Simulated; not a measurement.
# ScAs (Fm-3m): further runs

The runs below take ScAs through electric field gradients, band structure, density of states, with PBE+U, LDA, LC-wPBE+D3(BJ), revPBE+D3(BJ).

All numbers are computed with an electronic-structure code; they aren't measurements. Logs are shortened: lines on timing, memory, paths and dates and some standing lists are left out, and cuts for length are marked.

**1. The crystal as given**

Symmetry: Fm-3m, No. 225, cubic system. Conventional cell: a = 5.464 Å, b = 5.464 Å, c = 5.464 Å, α = 90.00°, β = 90.00°, γ = 90.00°. Around As (site symmetry m-3m) lie 6 Sc at 2.73 Å. Around Sc (site symmetry m-3m) lie 6 As at 2.73 Å.

**2. Electric field gradients, PBE+U, spin-orbit coupling, no magnetisation (volume scaled by 1.04)**

Input file run.py:

```python
import json

import ase.io
import numpy as np
import spglib

import dft as az

atoms = ase.io.read("ScAs.cif")
cell, frac, numbers = spglib.find_primitive((atoms.cell[:], atoms.get_scaled_positions(), atoms.numbers), symprec=1e-5)
atoms = ase.Atoms(numbers, cell=cell, scaled_positions=frac, pbc=True)

calculation = (
    az.Crystal.from_ase(atoms)
    .calculation()
    .kpoints(8, 8, 8)
    .functional("pbe")
    .pseudopotentials(kind="paw_fr")
    .hubbard(projectors="atomic", double_counting="amf")
    .hubbard("Sc", "d", u_eff=7.0)
    .spin("noncollinear", soc=True)
    .occupations(method="cold", width=0.1)
    .density()
    .potential()
    .output_files(volumetric_format="npy")
    .electron_localization_function()
    .electric_field_gradient()
    .forces()
    .stress()
    .band_table(publish=True)
)
outcome = calculation.run(threads=2, events_out="events.jsonl")

report = outcome.report
for line in open("events.jsonl"):
    event = json.loads(line)
    if event["event"] == "scf_iter":
        d = event["data"]
        print(f"SCF {d['iter']:3d}  HF = {d['harris_foulkes_ev']:.6f} eV  dr2 = {d['dr2_ev']:.2e} eV")
    elif event["event"] in ("relax_step", "md_step"):
        d = event["data"]
        print(f"{event['event']} {d['step']:3d}  E = {d['lagrangian_ev']:.6f} eV")
np.set_printoptions(precision=5, suppress=True, linewidth=110)
print("converged:", report["converged"], "after", report["n_iterations"], "iterations")
print(f"free energy {report['free_energy_ev']:.6f} eV, Fermi level {report['fermi_energy_ev']:.4f} eV")
for key in ("band_edges_ev", "magnetization_mub", "site_moments_mub", "site_moments_nc_mub", "forces_ev_ang",
                "stress_gpa", "kpoints_frac", "eigenvalues_ev"):
    if report.get(key) is not None:
        print(key, np.array(report[key]), sep="\n")
```

Input file ScAs.cif:

```cif
data_ScAs
_cell_length_a 5.53590298
_cell_length_b 5.53590298
_cell_length_c 5.53590298
_cell_angle_alpha 90.00000000
_cell_angle_beta 90.00000000
_cell_angle_gamma 90.00000000
_space_group_name_H-M_alt 'Fm-3m'
_space_group_name_Hall '-F 4 2 3'
_space_group_IT_number 225
loop_
_space_group_symop_operation_xyz
'x,y,z'
'-x,-y,-z'
'-y,x,z'
'y,-x,-z'
'-x,-y,z'
'x,y,-z'
'y,-x,z'
'-y,x,-z'
'x,-y,-z'
'-x,y,z'
'-y,-x,-z'
'y,x,z'
'-x,y,-z'
'x,-y,z'
'y,x,-z'
'-y,-x,z'
'z,x,y'
'-z,-x,-y'
'z,-y,x'
'-z,y,-x'
'z,-x,-y'
'-z,x,y'
'z,y,-x'
'-z,-y,x'
'-z,x,-y'
'z,-x,y'
'-z,-y,-x'
'z,y,x'
'-z,-x,y'
'z,x,-y'
'-z,y,x'
'z,-y,-x'
'y,z,x'
'-y,-z,-x'
'x,z,-y'
'-x,-z,y'
'-y,z,-x'
'y,-z,x'
'-x,z,y'
'x,-z,-y'
'-y,-z,x'
'y,z,-x'
'-x,-z,-y'
'x,z,y'
'y,-z,-x'
'-y,z,x'
'x,-z,y'
'-x,z,-y'
'x,y+1/2,z+1/2'
'-x,-y+1/2,-z+1/2'
'-y,x+1/2,z+1/2'
[... 62 lines left out ...]
'-z+1/2,-x,-y+1/2'
'z+1/2,-y,x+1/2'
'-z+1/2,y,-x+1/2'
'z+1/2,-x,-y+1/2'
'-z+1/2,x,y+1/2'
'z+1/2,y,-x+1/2'
'-z+1/2,-y,x+1/2'
'-z+1/2,x,-y+1/2'
'z+1/2,-x,y+1/2'
'-z+1/2,-y,-x+1/2'
'z+1/2,y,x+1/2'
'-z+1/2,-x,y+1/2'
'z+1/2,x,-y+1/2'
'-z+1/2,y,x+1/2'
'z+1/2,-y,-x+1/2'
'y+1/2,z,x+1/2'
'-y+1/2,-z,-x+1/2'
'x+1/2,z,-y+1/2'
'-x+1/2,-z,y+1/2'
'-y+1/2,z,-x+1/2'
'y+1/2,-z,x+1/2'
'-x+1/2,z,y+1/2'
'x+1/2,-z,-y+1/2'
'-y+1/2,-z,x+1/2'
'y+1/2,z,-x+1/2'
'-x+1/2,-z,-y+1/2'
'x+1/2,z,y+1/2'
'y+1/2,-z,-x+1/2'
'-y+1/2,z,x+1/2'
'x+1/2,-z,y+1/2'
'-x+1/2,z,-y+1/2'
'x+1/2,y+1/2,z'
'-x+1/2,-y+1/2,-z'
'-y+1/2,x+1/2,z'
'y+1/2,-x+1/2,-z'
'-x+1/2,-y+1/2,z'
'x+1/2,y+1/2,-z'
'y+1/2,-x+1/2,z'
'-y+1/2,x+1/2,-z'
'x+1/2,-y+1/2,-z'
'-x+1/2,y+1/2,z'
'-y+1/2,-x+1/2,-z'
'y+1/2,x+1/2,z'
'-x+1/2,y+1/2,-z'
'x+1/2,-y+1/2,z'
'y+1/2,x+1/2,-z'
'-y+1/2,-x+1/2,z'
'z+1/2,x+1/2,y'
'-z+1/2,-x+1/2,-y'
'z+1/2,-y+1/2,x'
'-z+1/2,y+1/2,-x'
'z+1/2,-x+1/2,-y'
'-z+1/2,x+1/2,y'
'z+1/2,y+1/2,-x'
'-z+1/2,-y+1/2,x'
'-z+1/2,x+1/2,-y'
'z+1/2,-x+1/2,y'
'-z+1/2,-y+1/2,-x'
'z+1/2,y+1/2,x'
'-z+1/2,-x+1/2,y'
'z+1/2,x+1/2,-y'
'-z+1/2,y+1/2,x'
'z+1/2,-y+1/2,-x'
'y+1/2,z+1/2,x'
'-y+1/2,-z+1/2,-x'
'x+1/2,z+1/2,-y'
'-x+1/2,-z+1/2,y'
'-y+1/2,z+1/2,-x'
'y+1/2,-z+1/2,x'
'-x+1/2,z+1/2,y'
'x+1/2,-z+1/2,-y'
'-y+1/2,-z+1/2,x'
'y+1/2,z+1/2,-x'
'-x+1/2,-z+1/2,-y'
'x+1/2,z+1/2,y'
'y+1/2,-z+1/2,-x'
'-y+1/2,z+1/2,x'
'x+1/2,-z+1/2,y'
'-x+1/2,z+1/2,-y'
loop_
_atom_site_label
_atom_site_type_symbol
_atom_site_symmetry_multiplicity
_atom_site_Wyckoff_symbol
_atom_site_fract_x
_atom_site_fract_y
_atom_site_fract_z
_atom_site_occupancy
As1 As 4 b 0.5000000000 0.0000000000 0.0000000000 1
Sc1 Sc 4 a 0.0000000000 0.0000000000 0.0000000000 1
```

Potentials or basis: built-in PAW.

Run with:

```sh
python run.py
```

The log of the run:

```text
DeckWarning: basis.ecutwfc = 420 eV, auto-derived from the records' recommended cutoffs: set by As (normal level)
PlacementWarning: RAYON_NUM_THREADS=2 ignored (pool sized by the plan → 2); use plan(threads=…)
SCF   1  HF = -6994.967227 eV  dr2 = 5.33e-01 eV
SCF   2  HF = -6995.090403 eV  dr2 = 2.29e-01 eV
SCF   3  HF = -6995.544464 eV  dr2 = 2.47e-01 eV
SCF   4  HF = -6995.566297 eV  dr2 = 1.58e-02 eV
SCF   5  HF = -6995.583255 eV  dr2 = 9.01e-04 eV
SCF   6  HF = -6995.586982 eV  dr2 = 5.71e-05 eV
SCF   7  HF = -6995.587856 eV  dr2 = 2.21e-04 eV
SCF   8  HF = -6995.587816 eV  dr2 = 3.25e-07 eV
SCF   9  HF = -6995.587818 eV  dr2 = 5.45e-08 eV
converged: True after 9 iterations
free energy -6995.587818 eV, Fermi level 10.9577 eV
magnetization_mub
0.0
site_moments_nc_mub
[[0. 0. 0.]
 [0. 0. 0.]]
forces_ev_ang
[[ 0. -0.  0.]
 [ 0.  0.  0.]]
stress_gpa
[[-0.46282  0.       0.     ]
 [-0.      -0.46282  0.     ]
 [ 0.       0.      -0.46282]]
kpoints_frac
[[ 0.     0.     0.   ]
 [ 0.     0.     0.125]
 [ 0.     0.     0.25 ]
 [ 0.     0.     0.375]
 [ 0.     0.    -0.5  ]
 [ 0.     0.125  0.125]
 [ 0.     0.125  0.25 ]
 [ 0.     0.125  0.375]
 [ 0.     0.125 -0.5  ]
 [ 0.     0.125 -0.375]
 [ 0.     0.125 -0.25 ]
 [ 0.     0.125 -0.125]
 [ 0.     0.25   0.25 ]
 [ 0.     0.25   0.375]
 [ 0.     0.25  -0.5  ]
 [ 0.     0.25  -0.375]
 [ 0.     0.25  -0.25 ]
 [ 0.     0.375  0.375]
 [ 0.     0.375 -0.5  ]
 [ 0.     0.375 -0.375]
 [ 0.    -0.5   -0.5  ]
 [ 0.125  0.25   0.375]
 [ 0.125  0.25  -0.5  ]
 [ 0.125  0.25  -0.375]
 [ 0.125  0.375 -0.5  ]
 [ 0.125  0.375 -0.375]
 [ 0.125  0.375 -0.25 ]
 [ 0.125 -0.5   -0.375]
 [ 0.25  -0.5   -0.25 ]]
eigenvalues_ev
[[-38.47368 -38.47368 -24.58137 -24.58137 -24.58137 -24.58137 -23.85803 -23.85803 -23.85803 -23.85803
  -23.84778 -23.84778 -17.44674 -17.44674 -16.94096 -16.94096 -16.94096 -16.94096  -0.94244  -0.94244
   10.84466  10.84466  10.84466  10.84466  11.12322  11.12322  11.4843   11.4843   11.4843   11.4843
   12.94575  12.94575  12.94734  12.94734]
 [-38.47216 -38.47216 -24.58142 -24.58142 -24.58135 -24.58135 -23.85804 -23.85804 -23.85784 -23.85784
  -23.84795 -23.84795 -17.45082 -17.45082 -16.9494  -16.9494  -16.94133 -16.94133  -0.76701  -0.76701
    9.72388   9.72388   9.82277   9.82277  10.12712  10.12712  12.32429  12.32429  12.46091  12.46091
   13.19733  13.19733  13.32942  13.32942]
 [-38.46378 -38.46378 -24.5815  -24.5815  -24.58114 -24.58114 -23.858   -23.858   -23.85719 -23.85719
  -23.8483  -23.8483  -17.46147 -17.46147 -16.9697  -16.9697  -16.94241 -16.94241  -0.2815   -0.2815
    8.33539   8.33539   8.72472   8.72472   8.79961   8.79961  13.12453  13.12453  13.2048   13.2048
   13.38945  13.38945  14.50421  14.50421]
 [-38.44894 -38.44894 -24.58149 -24.58149 -24.58067 -24.58067 -23.85783 -23.85783 -23.85625 -23.85625
  -23.84855 -23.84855 -17.47325 -17.47325 -16.98959 -16.98959 -16.94373 -16.94373   0.31276   0.31276
    7.00859   7.00859   8.05883   8.05883   8.13764   8.13764  13.78493  13.78493  13.81476  13.81476
   13.85658  13.85658  15.70791  15.70791]
 [-38.44094 -38.44094 -24.58146 -24.58146 -24.58039 -24.58039 -23.85773 -23.85773 -23.85576 -23.85576
  -23.84862 -23.84862 -17.47845 -17.47845 -16.99765 -16.99765 -16.94435 -16.94435   0.6025    0.6025
    6.49643   6.49643   7.8307    7.8307    7.90891   7.90891  14.14633  14.14633  14.19801  14.19801
   14.59316  14.59316  14.60851  14.60851]
 [-38.47307 -38.47307 -24.58137 -24.58137 -24.58135 -24.58135 -23.85792 -23.85792 -23.85784 -23.85784
  -23.84797 -23.84797 -17.45214 -17.45214 -16.94912 -16.94912 -16.94467 -16.94467  -0.73877  -0.73877
    8.78979   8.78979  10.7243   10.7243   10.91481  10.91481  10.9559   10.9559   12.64135  12.64135
   12.67412  12.67412  13.65296  13.65296]
 [-38.46993 -38.46993 -24.58136 -24.58136 -24.58114 -24.58114 -23.85783 -23.85783 -23.85728 -23.85728
  -23.84816 -23.84816 -17.46057 -17.46057 -16.96503 -16.96503 -16.94634 -16.94634  -0.43211  -0.43211
    7.82921   7.82921   9.53836   9.53836   9.65549   9.65549  12.07012  12.07012  12.68051  12.68051
   13.6087   13.6087   14.25939  14.25939]
 [-38.45887 -38.45887 -24.5813  -24.5813  -24.58068 -24.58068 -23.85761 -23.85761 -23.85638 -23.85638
  -23.84835 -23.84835 -17.47203 -17.47203 -16.98513 -16.98513 -16.94809 -16.94809   0.04807   0.04807
    7.1153    7.1153    8.35695   8.35695   8.61176   8.61176  12.99951  12.99951  13.24371  13.24371
   14.24182  14.24182  14.91103  14.91103]
 [-38.4482  -38.4482  -24.58122 -24.58122 -24.58031 -24.58031 -23.85741 -23.85741 -23.85572 -23.85572
  -23.84844 -23.84844 -17.47943 -17.47943 -16.99699 -16.99699 -16.94938 -16.94938   0.41408   0.41408
    6.68539   6.68539   7.84944   7.84944   8.03363   8.03363  13.51987  13.51987  14.11515  14.11515
   14.46753  14.46753  14.95415  14.95415]
 [-38.44973 -38.44973 -24.58125 -24.58125 -24.58042 -24.58042 -23.85745 -23.85745 -23.8559  -23.8559
  -23.84845 -23.84845 -17.47765 -17.47765 -16.99442 -16.99442 -16.94881 -16.94881   0.36419   0.36419
    6.74887   6.74887   7.87414   7.87414   8.1859    8.1859   13.26229  13.26229  14.02348  14.02348
   14.43647  14.43647  15.08     15.08   ]
 [-38.46088 -38.46088 -24.58136 -24.58136 -24.58089 -24.58089 -23.85771 -23.85771 -23.85674 -23.85674
  -23.84835 -23.84835 -17.46806 -17.46806 -16.97916 -16.97916 -16.94649 -16.94649  -0.05665  -0.05665
    7.45366   7.45366   8.16529   8.16529   9.11807   9.11807  12.44459  12.44459  13.55899  13.55899
[... 40 lines left out ...]
   13.41099  13.41099  14.70209  14.70209]
 [-38.46757 -38.46757 -24.58121 -24.58121 -24.58076 -24.58076 -23.85752 -23.85752 -23.85661 -23.85661
  -23.84819 -23.84819 -17.46935 -17.46935 -16.9781  -16.9781  -16.95149 -16.95149  -0.19576  -0.19576
    7.18284   7.18284   8.65018   8.65018   9.55459   9.55459  11.98436  11.98436  12.9525   12.9525
   14.19772  14.19772  14.49716  14.49716]
 [-38.46048 -38.46048 -24.581   -24.581   -24.58029 -24.58029 -23.8571  -23.8571  -23.85585 -23.85585
  -23.84819 -23.84819 -17.47848 -17.47848 -16.99162 -16.99162 -16.95638 -16.95638   0.08689   0.08689
    6.90283   6.90283   8.00966   8.00966   8.6191    8.6191   12.65776  12.65776  13.53745  13.53745
   14.46383  14.46383  14.74798  14.74798]
 [-38.4562  -38.4562  -24.58089 -24.58089 -24.58008 -24.58008 -23.8569  -23.8569  -23.85552 -23.85552
  -23.84818 -23.84818 -17.48234 -17.48234 -16.99709 -16.99709 -16.95858 -16.95858   0.2157    0.2157
    6.89751   6.89751   7.89741   7.89741   8.01189   8.01189  13.24629  13.24629  13.87225  13.87225
   14.15906  14.15906  14.60232  14.60232]
 [-38.47286 -38.47286 -24.58083 -24.58083 -24.57982 -24.57982 -23.85693 -23.85693 -23.85532 -23.85532
  -23.84779 -23.84779 -17.48213 -17.48213 -16.99152 -16.99152 -16.96587 -16.96587  -0.25472  -0.25472
    6.94983   6.94983   8.50571   8.50571   9.07381   9.07381  12.24308  12.24308  12.64141  12.64141
   13.96     13.96     14.62636  14.62636]
 [-38.46771 -38.46771 -24.58064 -24.58064 -24.5797  -24.5797  -23.85655 -23.85655 -23.85517 -23.85517
  -23.8478  -23.8478  -17.48534 -17.48534 -16.99344 -16.99344 -16.97193 -16.97193  -0.11863  -0.11863
    7.32623   7.32623   7.83826   7.83826   8.35074   8.35074  12.80925  12.80925  13.30637  13.30637
   13.49752  13.49752  14.42999  14.42999]
 [-38.46323 -38.46323 -24.58068 -24.58068 -24.57992 -24.57992 -23.85657 -23.85657 -23.85542 -23.85542
  -23.84796 -23.84796 -17.48375 -17.48375 -16.99394 -16.99394 -16.96754 -16.96754   0.02667   0.02667
    7.09784   7.09784   7.93521   7.93521   8.1614    8.1614   12.77959  12.77959  13.60726  13.60726
   13.9327   13.9327   14.49512  14.49512]
 [-38.47662 -38.47662 -24.58065 -24.58065 -24.57937 -24.57937 -23.85667 -23.85667 -23.85475 -23.85475
  -23.84751 -23.84751 -17.48726 -17.48726 -16.99411 -16.99411 -16.97517 -16.97517  -0.39361  -0.39361
    7.22208   7.22208   8.38175   8.38175   8.90573   8.90573  12.33201  12.33201  12.53411  12.53411
   13.28592  13.28592  14.62259  14.62259]
 [-38.46882 -38.46882 -24.58053 -24.58053 -24.57963 -24.57963 -23.85633 -23.85633 -23.85513 -23.85513
  -23.84772 -23.84772 -17.4864  -17.4864  -16.98502 -16.98502 -16.98408 -16.98408  -0.15033  -0.15033
    7.57321   7.57321   7.90483   7.90483   7.98857   7.98857  12.84332  12.84332  12.97765  12.97765
   13.89495  13.89495  13.91649  13.91649]]
```

Wall time 9.1 s (2 threads of Arm Neoverse V2, shared host); peak memory 0.78 GiB.

Results:

```yaml
Free_energy: -6995.5878 eV
Pressure: -0.5 GPa
Band_gap_on_the_k_mesh: none (metal or under the smearing width)
```

Levels at points of the mesh, in eV from the Fermi level:
```tsv
k point	band 23	band 24	band 25	band 26	band 27	band 28	band 29	band 30
(0.00, 0.00, 0.00)	-0.11	-0.11	0.17	0.17	0.53	0.53	0.53	0.53
(0.00, 0.00, -0.50)	-3.13	-3.13	-3.05	-3.05	3.19	3.19	3.24	3.24
(0.00, -0.50, -0.50)	-1.46	-1.46	-1.27	-1.27	0.57	0.57	0.69	0.69
```

Caveat: U without spin polarisation on a metal has little footing; the U is typed as a test and isn't derived for this compound.

(Part 1 of 2 ends here.)
